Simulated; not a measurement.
PbO (Litharge):

```
CELL_PARAMETERS angstrom
3.99000 0.00000 0.00000
0.00000 3.99000 0.00000
0.00000 0.00000 5.01000
ATOMIC_POSITIONS crystal
Pb 0.50000 0.00000 0.76000
Pb 0.00000 0.50000 0.24000
O 0.50000 0.50000 0.00000
O 0.00000 0.00000 0.00000
```

Base run:

* Program: an electronic-structure code
* Functional: PBE
* Potentials or basis: built-in PAW soft_1
* Cutoff: 420 eV
* Density cutoff: 1680 eV
* k mesh: 7 × 7 × 6
* Occupations: fermi-dirac, width 0.05 eV
* Spin: no spin polarisation

Its results: band gap on the k mesh 1.41 eV, indirect (least direct gap 2.39 eV); pressure 3.0 GPa; largest force 0.010 eV/Å.

**Question.** The run is repeated on the same cell with these changes: potentials or basis from built-in PAW soft_1 to SSSP efficiency PAW; cutoff from 420 eV to 680 eV; density cutoff from 1680 eV to 6803 eV. What comes out?

**Answer.** Band gap on the k mesh 1.41 eV, indirect (least direct gap 2.36 eV); pressure 3.6 GPa; largest force 0.088 eV/Å.

Caveats: spin-orbit coupling is left out, which as a rule narrows the gap of such compounds by several tenths of an eV; odd divisions of the mesh miss points on the zone boundary, where band edges often lie, so the gap on the mesh can be too wide (some runs); the k mesh misses the band edges, so the gap on the mesh is wider than the one along the path (some runs).

Not every run made on this cell is shown here.

Wall-clock times with 4 atoms in the input: PBE single point, 2.5 s on one thread of Intel Xeon at 2.3 GHz; PBE band structure, 23 s on 2 threads of Arm Neoverse N1. Launch command of the longer: `dft run input.yaml --threads 2 --pin off --max-ram 5120MiB --backend cpu --events-out ev --progress --plain --runs-dir out`. This isn't a like-for-like benchmark. The hosts were shared, and the program was a development build.
